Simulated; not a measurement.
Li₂MnO₃: which magnetic order is lowest?

```yaml
crystal:
  lattice:
    - [2.45830, -4.25325, 0.00000]
    - [2.45830, 4.25325, 0.00000]
    - [-1.66271, 0.00000, 4.72785]
  atoms:
    - { symbol: Li, position: [0.50000, 0.50000, 0.00000] }
    - { symbol: Li, position: [0.00000, 0.00000, 0.50000] }
    - { symbol: Li, position: [0.33830, 0.66170, 0.50000] }
    - { symbol: Li, position: [0.66170, 0.33830, 0.50000] }
    - { symbol: Mn, position: [0.83390, 0.16610, 0.00000] }
    - { symbol: Mn, position: [0.16610, 0.83390, 0.00000] }
    - { symbol: O, position: [0.21900, 0.21900, 0.22600] }
    - { symbol: O, position: [0.78100, 0.78100, 0.77400] }
    - { symbol: O, position: [0.92950, 0.57710, 0.22310] }
    - { symbol: O, position: [0.42290, 0.07050, 0.77690] }
    - { symbol: O, position: [0.07050, 0.42290, 0.77690] }
    - { symbol: O, position: [0.57710, 0.92950, 0.22310] }
```

Method: r2SCAN, PAW datasets, plane waves to 500 eV, 5×5×5 Γ-centred mesh, fermi-dirac occupations of width 0.050 eV. The atoms are fixed and numbered as listed; spin is collinear, without spin-orbit coupling.

The cycle has several fixed points for this cell. Moments (μB):

| state | Mn5 | Mn6 | other atoms together | size of the net moment a cell |
| --- | --- | --- | --- | --- |
| A | 0.00 | 0.00 | 0.00 | 0.00 |
| B | 2.50 | -2.50 | 0.00 | 0.00 |
| C | 2.52 | 2.52 | 0.24 | 6.00 |

Site moments are taken in small spheres that don't touch (radius about 0.4 of the atom's shortest bond), so those of the magnetic atoms read low, and they needn't add up to the net moment. State A was run without spin polarisation.

Rank the states by energy at zero smearing.

State C (parallel moments) comes first by a margin too small to trust; B (antiparallel, compensated) is level with it, A (without moments) lies 381 meV above it, all counted an atom of the cell. The two lowest differ by only 0.2 meV for each atom with a column above, which mesh or functional could overturn.

Which states have a gap on the mesh, and what pressure does each exert on this cell?

A: a narrow gap at most, -6.9 GPa; B: gap 2.72 eV, -1.8 GPa; C: gap 2.52 eV, -1.7 GPa (positive in compression). Moments take up room: without them the pressure is lower, so that state wants a smaller cell.

What does magnetism gain here?

381 meV an atom of the cell, or 2286 meV for each Mn atom, against state A, which has none. A run without spin would miss this and give wrong energies and forces. That state isn't the paramagnet, which keeps its moments, so this is no ordering energy.

The cell is that of a Crystallography Open Database entry, unchanged.

Caveats: only orders that fit this cell and collinear spins were tried, so the true order may need a larger cell or canted moments; atoms and cell are not relaxed, and each state would relax in its own way; semilocal functionals without U often misplace the states of 3d oxides, halides and chalcogenides; the k mesh is coarse, so differences of a few meV are uncertain where a state is a metal; one start a pattern, so a lower state of the same pattern may exist.
